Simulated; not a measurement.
**Candidate structures of TePb**

The calculation used an electronic-structure code, DFT, r2SCAN, all-electron LAPW, scalar-relativistic.

Each cell is taken as listed (from a database or a relaxation; residual pressures are under 0.6 GPa and forces under 0.08 eV/Å), on meshes of about 0.2 Å⁻¹ spacing; energies are extrapolated to zero smearing, with no zero-point or thermal terms. Other structures, the observed one among them, may be missing from this set and lie lower. No run is spin-polarised.

No spin–orbit coupling, which matters for the heavy atoms here.

**Question.** Order the structures by energy per atom, lowest first, and give the differences.
A.
Space group F-43m (No. 216). a = 7.335 Å, b = 7.335 Å, c = 7.335 Å, α = 90.00°, β = 90.00°, γ = 90.00°
| atom | site | symmetry | x | y | z |
| --- | --- | --- | --- | --- | --- |
| Pb | 4a | -43m | 0.0000 | 0.0000 | 0.0000 |
| Te | 4d | -43m | 0.2500 | 0.2500 | 0.7500 |
(zincblende type, relaxed by us; 10×10×10 mesh on the primitive cell, smearing 0.05 eV, P = -0.5 GPa)
B.
```cif
data_structure
_symmetry_space_group_name_H-M 'Pm-3m'
_symmetry_Int_Tables_number 221
_cell_length_a 4.0023
_cell_length_b 4.0023
_cell_length_c 4.0023
_cell_angle_alpha 90.000
_cell_angle_beta 90.000
_cell_angle_gamma 90.000
_cell_volume 64.11
loop_
_atom_site_label
_atom_site_type_symbol
_atom_site_symmetry_multiplicity
_atom_site_Wyckoff_symbol
_atom_site_fract_x
_atom_site_fract_y
_atom_site_fract_z
_atom_site_occupancy
Te1 Te 1 b 0.50000 0.50000 0.50000 1
Pb1 Pb 1 a 0.00000 0.00000 0.00000 1
```
(MP-relaxed cell mp-20943; 10×10×10 mesh on the primitive cell, smearing 0.08 eV, P = -0.4 GPa)

**Answer.** A (0 meV/atom), B (29 meV/atom).

Of two timed runs behind this (inputs of 2 atoms), the shorter took 25 s of wall time and the longer 52 s, on one thread of Arm Neoverse V1 (where recorded). Some hosts were shared, so the times are rough. The program was a development build.
